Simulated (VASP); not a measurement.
# Au: RPA pressure from two volumes

Au, Fm-3m (no. 225), 1 atom in the cell. PBE, RPA total energies; PAW potentials Au_GW (PBE set).

Long-wave limit: left out; k mesh of the exchange step: 8 × 8 × 8; Volumes (share of the given one): 0.97, 1.03.

## Input

INCAR.step1:
```
  ALGO = Normal
  EDIFF = 1E-8
  ENCUT = 250
  GGA = PE
  ISMEAR = 0
  KPAR = 4
  LASPH = True
  LCHARG = False
  LREAL = False
  LWAVE = True
  PREC = Accurate
  SIGMA = 0.1
```

INCAR.step2, as INCAR.step1 but for:
```
- ALGO = Normal
- LWAVE = True
+ AEXX = 1.0
+ AGGAC = 0.0
+ ALDAC = 0.0
+ ALGO = Eigenval
+ LHFCALC = True
+ LWAVE = False
+ NELM = 1
+ PRECFOCK = Fast
```

INCAR.step3:
```
  ALGO = ACFDT
  EDIFF = 1E-8
  ENCUT = 250
  GGA = PE
  ISMEAR = 0
  LASPH = True
  LCHARG = False
  LREAL = False
  LWAVE = False
  NOMEGA = 16
  PREC = Accurate
  PRECFOCK = Fast
  SIGMA = 0.1
```

KPOINTS.step1:
```
k-points
0
Gamma
  8 8 8
```

KPOINTS.step3:
```
Automatic mesh
0
Gamma
  8 8 8
  0 0 0
```

POSCAR.step1:
```
Au
1.0
    0.0000000000      2.0144430390      2.0144430390
    2.0144430390      0.0000000000      2.0144430390
    2.0144430390      2.0144430390      0.0000000000
Au
1
Direct
    0.0000000000      0.0000000000      0.0000000000
```

POSCAR.step4:
```
Au
1.0
    0.0000000000      2.0551498253      2.0551498253
    2.0551498253      0.0000000000      2.0551498253
    2.0551498253      2.0551498253      0.0000000000
Au
1
Direct
    0.0000000000      0.0000000000      0.0000000000
```

Commands (each step's output is kept before the next begins):
```
cat potpaw_PBE.64/Au_GW/POTCAR > POTCAR
cp INCAR.step1 INCAR
cp KPOINTS.step1 KPOINTS
cp POSCAR.step1 POSCAR
mpirun -np 4 vasp_std > vasp.out
cp INCAR.step2 INCAR
mpirun -np 4 vasp_std > vasp.out
rm WAVECAR CHG
cp INCAR.step3 INCAR
cp KPOINTS.step3 KPOINTS
mpirun -np 4 vasp_std > vasp.out
rm WAVECAR CHG
cp INCAR.step1 INCAR
cp KPOINTS.step1 KPOINTS
cp POSCAR.step4 POSCAR
mpirun -np 4 vasp_std > vasp.out
cp INCAR.step2 INCAR
mpirun -np 4 vasp_std > vasp.out
rm WAVECAR CHG
cp INCAR.step3 INCAR
cp KPOINTS.step3 KPOINTS
mpirun -np 4 vasp_std > vasp.out
```

## Result

- RPA pressure (GPa): 5.1
- Volumes (Å³/atom): 16.349, 17.360
- Energy, smaller less larger volume (meV/atom): 32.5
- Pressure with exact exchange and no correlation (GPa): 22.2
- Pressure from correlation alone (GPa): -17.1
- Pressure in PBE (GPa): 12.0

The pressure is the energy difference between the two volumes (0.97 and 1.03 of the given one) over their difference.

VASP 6.6.1 took 544 s on 4 cores (Intel Xeon Platinum 8259CL @ 2.50GHz (Skylake/Cascade Lake)), a shared host.
